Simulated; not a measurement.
## HfIr3: eigenvalues along the path

```
Hf Ir
1.0
     3.92600    0.01963    0.01963
     0.01963    3.92600    0.01963
     0.01963    0.01963    3.92600
Hf Ir
1 3
Cartesian
  0.0000 0.0000 0.0000
  0.0196 1.9728 1.9728
  1.9728 0.0196 1.9728
  1.9728 1.9728 0.0196
```

Atom numbers follow the list: Hf1, Ir2, Ir3, Ir4.

The cell comes from COD entry 1522740, which wasn't checked; take it as a given geometry. The listed cell was then made from it by scaling, straining or moving an atom.

Spin polarisation is left out, and whether a magnetic state lies lower isn't shown here.

Spin–orbit coupling is left out, though it moves levels of the heavy atoms by tenths of an eV or more.

All numbers below come from DFT, LDA, all-electron LAPW, scalar-relativistic.

Settings: a Γ-centred 11×11×11 k mesh, Fermi–Dirac smearing of 0.05 eV, basis error target 1 meV/atom, no spin polarisation.

Path points, in fractions of the reciprocal vectors: Γ (0.000, 0.000, 0.000), T (0.500, 0.500, 0.500), H2 (0.510, 0.490, 0.500), H0 (0.500, -0.490, 0.490), L (0.500, 0.000, 0.000), S0 (0.495, -0.495, 0.000), S2 (0.505, 0.000, 0.495), F (0.500, 0.000, 0.500). Levels in eV from the Fermi level; bands 61 to 93, counted from the lowest band of the run. The gap is zero.

```
# k(1/Å) point b61 b62 b63 b64 b65 b66 b67 b68 b69 b70 b71 b72 b73 b74 b75 b76 b77 b78 b79 b80 b81 b82 b83 b84 b85 b86 b87 b88 b89 b90 b91 b92 b93
0.000 Γ -11.07 -11.07 -11.07 -11.07 -11.07 -11.07 -11.06 -9.56 -6.40 -6.38 -6.38 -5.79 -5.78 -5.78 -2.44 -2.22 -2.22 0.01 0.01 1.32 1.90 1.90 1.91 2.94 2.97 2.97 4.78 4.78 6.74 6.74 6.76 11.22 11.22
0.274 - -11.08 -11.08 -11.07 -11.07 -11.07 -11.07 -11.06 -9.13 -6.14 -6.10 -6.10 -5.55 -5.51 -5.51 -2.65 -2.08 -2.08 -0.14 -0.14 0.17 0.17 0.76 1.77 1.81 3.58 3.58 4.54 4.54 6.60 6.60 7.27 10.25 10.25
0.549 - -11.08 -11.08 -11.07 -11.07 -11.07 -11.07 -11.07 -8.03 -5.59 -5.57 -5.57 -4.84 -4.62 -4.62 -3.03 -1.99 -1.99 -1.83 -1.83 -0.56 -0.45 -0.45 0.07 1.65 3.22 3.22 3.79 3.79 6.93 6.93 7.38 9.70 9.70
0.823 - -11.08 -11.08 -11.08 -11.07 -11.07 -11.07 -11.07 -6.98 -5.55 -5.55 -5.38 -3.80 -3.69 -3.69 -2.90 -2.52 -2.52 -1.92 -1.92 -1.86 -0.91 -0.91 -0.52 1.56 2.67 2.67 3.73 3.73 6.39 6.63 6.63 9.53 9.53
1.098 - -11.07 -11.07 -11.07 -11.07 -11.07 -11.07 -11.07 -6.69 -6.31 -6.31 -5.86 -3.35 -3.35 -2.89 -2.74 -2.17 -2.17 -1.61 -1.61 -1.32 -0.63 -0.63 0.18 1.48 2.36 2.36 3.87 3.87 4.84 5.94 5.94 9.84 9.84
1.372 T -11.07 -11.07 -11.07 -11.07 -11.07 -11.07 -11.07 -6.72 -6.67 -6.67 -6.13 -3.21 -3.21 -3.05 -2.48 -2.29 -2.29 -1.67 -1.67 -0.11 0.79 0.95 0.95 1.31 1.31 1.46 3.78 4.00 4.00 5.69 5.69 10.03 10.15
1.377 - -11.07 -11.07 -11.07 -11.07 -11.07 -11.07 -11.07 -6.72 -6.67 -6.67 -6.13 -3.21 -3.21 -3.05 -2.48 -2.29 -2.29 -1.67 -1.67 -0.11 0.79 0.95 0.95 1.31 1.32 1.46 3.78 4.00 4.00 5.69 5.69 10.03 10.15
1.381 - -11.07 -11.07 -11.07 -11.07 -11.07 -11.07 -11.07 -6.72 -6.67 -6.67 -6.13 -3.21 -3.21 -3.05 -2.48 -2.29 -2.29 -1.67 -1.67 -0.11 0.79 0.94 0.95 1.31 1.32 1.46 3.78 4.00 4.00 5.69 5.69 10.03 10.15
1.386 - -11.07 -11.07 -11.07 -11.07 -11.07 -11.07 -11.07 -6.72 -6.67 -6.67 -6.13 -3.21 -3.21 -3.05 -2.48 -2.29 -2.29 -1.67 -1.67 -0.11 0.78 0.94 0.95 1.31 1.33 1.47 3.78 4.00 4.00 5.69 5.70 10.02 10.15
1.390 - -11.07 -11.07 -11.07 -11.07 -11.07 -11.07 -11.07 -6.72 -6.67 -6.67 -6.13 -3.21 -3.21 -3.05 -2.48 -2.29 -2.29 -1.67 -1.67 -0.11 0.77 0.93 0.94 1.31 1.33 1.48 3.78 4.00 4.01 5.69 5.70 10.02 10.15
1.395 H2 -11.07 -11.07 -11.07 -11.07 -11.07 -11.07 -11.07 -6.72 -6.67 -6.67 -6.13 -3.21 -3.21 -3.05 -2.48 -2.29 -2.28 -1.67 -1.67 -0.12 0.76 0.92 0.94 1.31 1.34 1.49 3.78 4.00 4.01 5.69 5.70 10.02 10.15
1.708 - -11.08 -11.08 -11.07 -11.07 -11.07 -11.07 -11.07 -6.31 -6.29 -6.25 -5.74 -3.33 -3.24 -2.82 -2.66 -2.30 -2.16 -1.99 -1.45 -1.38 -0.92 -0.84 -0.33 0.78 2.62 2.78 3.57 3.72 4.89 5.56 6.53 10.12 10.23
2.022 - -11.09 -11.09 -11.08 -11.07 -11.07 -11.07 -11.07 -5.41 -5.33 -5.22 -4.75 -3.52 -3.46 -3.45 -3.00 -2.95 -2.82 -2.81 -2.02 -1.73 -1.61 -1.50 -0.80 -0.36 2.94 3.02 3.17 3.41 3.67 6.87 7.43 11.35 11.48
2.336 - -11.09 -11.09 -11.08 -11.07 -11.07 -11.07 -11.07 -5.41 -5.33 -5.22 -4.75 -3.52 -3.46 -3.45 -3.00 -2.95 -2.82 -2.81 -2.02 -1.73 -1.61 -1.50 -0.80 -0.36 2.94 3.02 3.17 3.41 3.67 6.87 7.43 11.35 11.48
2.650 - -11.08 -11.08 -11.07 -11.07 -11.07 -11.07 -11.07 -6.31 -6.29 -6.25 -5.74 -3.33 -3.24 -2.82 -2.66 -2.30 -2.16 -1.99 -1.45 -1.38 -0.92 -0.84 -0.33 0.78 2.62 2.78 3.57 3.72 4.89 5.56 6.53 10.12 10.23
2.964 H0 -11.07 -11.07 -11.07 -11.07 -11.07 -11.07 -11.07 -6.72 -6.67 -6.67 -6.13 -3.21 -3.21 -3.05 -2.48 -2.29 -2.28 -1.67 -1.67 -0.12 0.76 0.92 0.94 1.31 1.34 1.49 3.78 4.00 4.01 5.69 5.70 10.02 10.15
3.187 - -11.07 -11.07 -11.07 -11.07 -11.07 -11.07 -11.07 -6.57 -6.48 -6.36 -5.90 -3.28 -3.16 -2.97 -2.59 -2.38 -2.17 -1.76 -1.59 -1.05 -0.45 -0.28 0.21 1.25 2.22 2.39 3.67 3.85 4.89 5.50 6.18 9.64 9.87
3.410 - -11.08 -11.08 -11.08 -11.07 -11.07 -11.07 -11.07 -6.38 -6.11 -5.57 -5.32 -3.68 -3.50 -2.99 -2.67 -2.47 -2.34 -1.97 -1.81 -1.73 -1.46 -1.28 -0.46 1.09 2.65 2.93 3.40 3.58 5.01 6.34 7.35 8.78 9.43
3.633 - -11.08 -11.08 -11.08 -11.08 -11.07 -11.07 -11.07 -6.35 -5.93 -4.57 -4.55 -4.31 -4.10 -3.98 -3.12 -3.00 -2.81 -2.18 -1.98 -1.41 -1.40 -1.14 -0.27 0.96 2.50 3.18 3.27 3.60 4.48 7.94 8.05 8.76 9.17
3.856 - -11.09 -11.09 -11.08 -11.08 -11.07 -11.07 -11.07 -6.63 -6.15 -4.78 -4.68 -4.38 -3.88 -3.63 -3.60 -3.43 -3.16 -2.18 -1.99 -1.20 -1.09 -0.62 -0.16 1.24 2.18 2.62 3.35 3.56 5.54 7.64 9.31 9.75 9.92
4.079 L -11.09 -11.09 -11.08 -11.08 -11.07 -11.07 -11.07 -6.82 -6.34 -4.95 -4.81 -4.53 -3.70 -3.64 -3.56 -3.27 -3.21 -2.14 -1.71 -1.18 -1.12 -1.02 0.37 1.90 1.91 2.02 3.08 3.68 6.51 7.86 10.33 10.37 10.72
4.239 - -11.09 -11.08 -11.08 -11.08 -11.07 -11.07 -11.07 -7.45 -6.02 -5.13 -4.98 -4.81 -4.26 -4.24 -3.49 -2.50 -2.49 -1.81 -1.44 -1.23 -1.13 -0.83 0.34 1.90 2.18 2.28 3.33 3.78 6.53 7.96 9.44 9.47 11.16
4.399 - -11.08 -11.08 -11.08 -11.08 -11.07 -11.07 -11.07 -8.29 -5.98 -5.54 -5.38 -5.29 -4.91 -4.90 -3.08 -1.94 -1.85 -1.08 -1.03 -1.01 -0.62 -0.16 0.34 1.90 2.80 2.87 3.95 4.05 6.58 8.23 8.27 8.35 11.38
4.559 - -11.08 -11.07 -11.07 -11.07 -11.07 -11.07 -11.06 -8.97 -6.15 -5.97 -5.91 -5.55 -5.39 -5.38 -2.69 -2.10 -1.98 -0.50 -0.03 -0.03 0.06 0.75 0.77 1.90 3.39 3.43 4.40 4.58 6.65 7.24 7.26 8.95 11.76
4.719 - -11.07 -11.07 -11.07 -11.07 -11.07 -11.07 -11.06 -9.41 -6.32 -6.28 -6.26 -5.73 -5.69 -5.68 -2.46 -2.24 -2.16 -0.12 0.03 1.10 1.12 1.20 1.90 2.21 3.40 3.41 4.68 4.86 6.72 6.76 6.76 10.05 11.54
4.879 Γ -11.07 -11.07 -11.07 -11.07 -11.07 -11.07 -11.06 -9.56 -6.40 -6.38 -6.38 -5.79 -5.78 -5.78 -2.44 -2.22 -2.22 0.01 0.01 1.32 1.90 1.90 1.91 2.94 2.97 2.97 4.78 4.78 6.74 6.74 6.76 11.22 11.22
5.104 - -11.08 -11.07 -11.07 -11.07 -11.07 -11.07 -11.06 -9.27 -6.22 -6.20 -6.16 -5.63 -5.62 -5.57 -2.40 -2.32 -2.10 -0.18 -0.03 0.49 0.74 1.07 1.72 2.04 3.22 3.67 4.52 4.96 6.27 6.75 7.19 9.89 10.95
5.329 - -11.08 -11.08 -11.08 -11.07 -11.07 -11.07 -11.07 -8.44 -5.74 -5.68 -5.67 -5.23 -5.15 -4.90 -2.81 -2.04 -1.86 -1.57 -0.73 -0.63 -0.38 0.37 0.58 1.23 3.13 3.56 3.79 4.88 5.26 6.97 8.43 8.70 11.32
5.554 - -11.08 -11.08 -11.08 -11.08 -11.08 -11.07 -11.07 -7.26 -5.14 -5.00 -5.00 -4.69 -4.45 -4.02 -3.28 -3.22 -2.28 -1.97 -1.59 -1.44 -1.15 -0.50 0.23 0.52 2.95 3.01 3.44 4.17 4.41 6.78 7.63 10.81 11.63
5.780 - -11.09 -11.09 -11.08 -11.08 -11.07 -11.07 -11.07 -5.97 -4.85 -4.60 -4.49 -4.23 -3.80 -3.68 -3.59 -3.42 -2.86 -2.83 -2.09 -1.53 -1.30 -0.98 -0.50 -0.24 3.03 3.08 3.16 3.26 3.85 6.72 7.59 11.25 11.83
6.005 S0 -11.09 -11.09 -11.08 -11.07 -11.07 -11.07 -11.06 -5.16 -5.05 -4.75 -4.36 -4.02 -3.49 -3.41 -3.41 -3.26 -3.24 -3.04 -1.74 -1.67 -1.66 -1.50 -0.73 -0.65 2.83 2.91 3.20 3.44 3.45 6.88 7.67 11.81 11.91
6.228 - -11.09 -11.08 -11.08 -11.08 -11.07 -11.07 -11.07 -5.70 -5.45 -4.90 -4.67 -3.74 -3.67 -3.58 -3.06 -3.00 -2.88 -2.59 -2.19 -1.82 -1.50 -1.05 -0.75 -0.14 2.93 3.05 3.14 3.34 3.96 6.83 7.45 10.35 11.51
6.451 - -11.08 -11.08 -11.08 -11.08 -11.07 -11.07 -11.07 -6.25 -5.91 -5.07 -4.93 -3.95 -3.70 -3.52 -2.95 -2.71 -2.44 -2.17 -1.94 -1.79 -1.46 -1.38 -0.39 0.81 2.71 3.09 3.30 3.43 4.65 7.15 7.53 8.66 9.92
6.674 - -11.08 -11.08 -11.08 -11.08 -11.07 -11.07 -11.07 -6.25 -5.91 -5.07 -4.93 -3.95 -3.70 -3.52 -2.95 -2.71 -2.44 -2.17 -1.94 -1.79 -1.46 -1.38 -0.39 0.81 2.71 3.09 3.30 3.43 4.65 7.15 7.53 8.66 9.92
6.897 - -11.09 -11.08 -11.08 -11.08 -11.07 -11.07 -11.07 -5.70 -5.45 -4.90 -4.67 -3.74 -3.67 -3.58 -3.06 -3.00 -2.88 -2.59 -2.19 -1.82 -1.50 -1.05 -0.75 -0.14 2.93 3.05 3.14 3.34 3.96 6.83 7.45 10.35 11.51
7.120 S2 -11.09 -11.09 -11.08 -11.07 -11.07 -11.07 -11.06 -5.16 -5.05 -4.75 -4.36 -4.02 -3.49 -3.41 -3.41 -3.26 -3.24 -3.04 -1.74 -1.67 -1.66 -1.50 -0.73 -0.65 2.83 2.91 3.20 3.44 3.45 6.88 7.67 11.81 11.91
7.122 - -11.09 -11.09 -11.08 -11.07 -11.07 -11.07 -11.06 -5.16 -5.05 -4.75 -4.36 -4.02 -3.49 -3.41 -3.41 -3.26 -3.24 -3.04 -1.74 -1.67 -1.66 -1.51 -0.73 -0.65 2.82 2.91 3.20 3.44 3.45 6.88 7.67 11.81 11.92
7.124 - -11.09 -11.09 -11.08 -11.07 -11.07 -11.07 -11.06 -5.16 -5.05 -4.75 -4.36 -4.02 -3.49 -3.41 -3.41 -3.26 -3.24 -3.04 -1.74 -1.67 -1.67 -1.51 -0.73 -0.65 2.82 2.91 3.20 3.44 3.45 6.88 7.67 11.81 11.93
7.127 - -11.09 -11.09 -11.08 -11.07 -11.07 -11.07 -11.06 -5.16 -5.05 -4.75 -4.36 -4.02 -3.49 -3.41 -3.41 -3.26 -3.24 -3.04 -1.74 -1.67 -1.66 -1.52 -0.73 -0.65 2.82 2.91 3.20 3.44 3.45 6.88 7.67 11.81 11.93
7.129 - -11.09 -11.09 -11.08 -11.07 -11.07 -11.07 -11.06 -5.16 -5.05 -4.75 -4.36 -4.02 -3.49 -3.41 -3.41 -3.26 -3.24 -3.04 -1.74 -1.67 -1.66 -1.52 -0.73 -0.65 2.82 2.91 3.20 3.44 3.45 6.88 7.67 11.81 11.93
7.131 F -11.09 -11.09 -11.08 -11.07 -11.07 -11.07 -11.06 -5.16 -5.05 -4.75 -4.36 -4.02 -3.49 -3.41 -3.41 -3.26 -3.24 -3.04 -1.74 -1.67 -1.66 -1.52 -0.73 -0.65 2.82 2.91 3.20 3.44 3.45 6.88 7.67 11.81 11.93
```

Run time: the run behind this (4 atoms in its input) took 8.7 min on one thread of Arm Neoverse V1, with a peak memory of 2 GiB. Launch command: `dft run input.yaml --threads 1 --pin off --max-ram 4096MiB --backend cpu --events-out ev --progress --plain --runs-dir out`. The host was shared, so the time is rough. The program was a development build.
